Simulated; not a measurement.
The system is Mg3Si.

```
Si Mg
1.0
     3.12725    0.00000    0.00000
     0.00000    4.93519    0.00000
     0.00000    0.00000    5.19634
Si Mg
1 3
Cartesian
  1.5636 0.0000 0.8541
  1.5636 2.4676 4.3721
  0.0000 2.4676 1.6965
  0.0000 0.0000 3.4700
```

The cell comes from a database or a generator and needn't be the stable form of this composition.

```yaml
Program: an electronic-structure code
Task: single point
Functional: PBEsol
Potentials_or_basis: built-in PAW
Cutoff: "420 eV (not typed: the program's choice for these potentials)"
k_mesh: 9 × 6 × 5
Occupations: fermi-dirac, width 0.05 eV
Spin: no spin polarisation
```

On this cell: pressure -1.2 GPa; largest force 0.035 eV/Å; band gap on the k mesh none (metal or under the smearing width).

The same run follows on a disturbed copy (atoms moved at random, drawn with an rms of 0.05 Å):

```
Si Mg
1.0
     3.12725    0.00000    0.00000
     0.00000    4.93519    0.00000
     0.00000    0.00000    5.19634
Si Mg
1 3
Direct
  0.50357 0.99138 0.15654
  0.50067 0.50249 0.82933
  0.99832 0.50377 0.32657
  0.00660 0.99714 0.67455
```

**Question.** What changes?

**Answer.** The energy (extrapolated to zero smearing) moves by +3.4 meV/atom; pressure -1.0 GPa; largest force 0.252 eV/Å; band gap on the k mesh none (metal or under the smearing width).

Forces on the atoms (eV/Å):
```
Si  -0.004  0.091  0.075
Mg   0.016 -0.111  0.226
Mg   0.010 -0.099 -0.204
Mg  -0.021  0.119 -0.097
```

Stress tensor (GPa, compression positive):
```
-1.32 -0.01  0.05
-0.01 -1.27  0.07
 0.05  0.07 -0.54
```

Caveats: the PAW data sets come from PBE, with cores solved anew for the run's functional, which leaves a small shift of forces and pressure.

Of two timed runs behind this (PBEsol single point; inputs of 4 atoms), the shorter took 6.4 s of wall time and the longer 9.7 s, on one thread of Intel Xeon at 2.3 GHz. Launch command: `dft run input.yaml --threads 1 --pin off --max-ram 3584MiB --backend cpu --events-out ev --progress --plain --runs-dir out`. The hosts were shared, so the times are rough. The program was a development build.
